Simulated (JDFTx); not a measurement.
Input of a JDFTx 1.7.0 (patched build) run:

File Nb2InS4.in:

```
lattice \
    6.3095321301    -3.1547660651     0.0000000000 \
    0.0000000000     5.4642151106     0.0000000000 \
    0.0000000000     0.0000000000    50.7875213486
coords-type Lattice
ion S      0.3333333300     0.6666666600     0.2790635487 0
ion S      0.3333333300     0.6666666600     0.3955257484 0
ion S      0.3333333300     0.6666666600     0.6044742516 1
ion S      0.3333333300     0.6666666600     0.7209364513 1
ion Nb     0.6666666700     0.3333333400     0.3372946485 0
ion Nb     0.6666666700     0.3333333400     0.6627053515 1
ion In     0.3333333300     0.6666666600     0.5000000000 1

ion-species pseudo/S.upf
ion-species pseudo/Nb.upf
ion-species pseudo/In.upf
elec-cutoff 41
elec-ex-corr gga-x-pbe-r gga-c-pbe
kpoint-folding 4 4 1
elec-smearing Fermi 0.0018374661
elec-n-bands 41
electronic-SCF nIterations 100 energyDiffThreshold 1e-08
electronic-minimize nIterations 30 energyDiffThreshold 1e-7
coulomb-interaction Slab 001
coulomb-truncation-embed 0.000000 0.000000 0.500000
electric-field 0 0 0.00291704
converge-empty-states yes
forces-output-coords Cartesian

dump-name run.$VAR
dump End Ecomponents EigStats BandEigs Kpoints Forces Dipole
```

Potentials or basis: PseudoDojo-SR-PBE-0.5-standard with smoothed tails.

Run with:

```bash
$ jdftx -c 1 -i Nb2InS4.in -o Nb2InS4.out
```

(1) Predict the Loewdin charges.

(2) Estimate the largest force.

(3) Estimate the band gap on the k mesh.

Answers

(1) S -0.11, -0.15, -0.12; Nb +0.38, +0.37; In +0.14 e.

(2) 0.232 eV/Å.

(3) none (metal or under the smearing width).

Caveat: the k mesh is coarse (spacing up to 0.54 Å⁻¹), so the values aren't converged; forces may be off by hundredths of an eV/Å; the slab's dipole is good to some per cent; the potentials were made for another functional, which shifts forces and pressure.

The JDFTx run behind this (7 atoms in its input) took 9.2 min (wall time) on one thread of Arm Neoverse V2. The host was shared, so the time is rough.
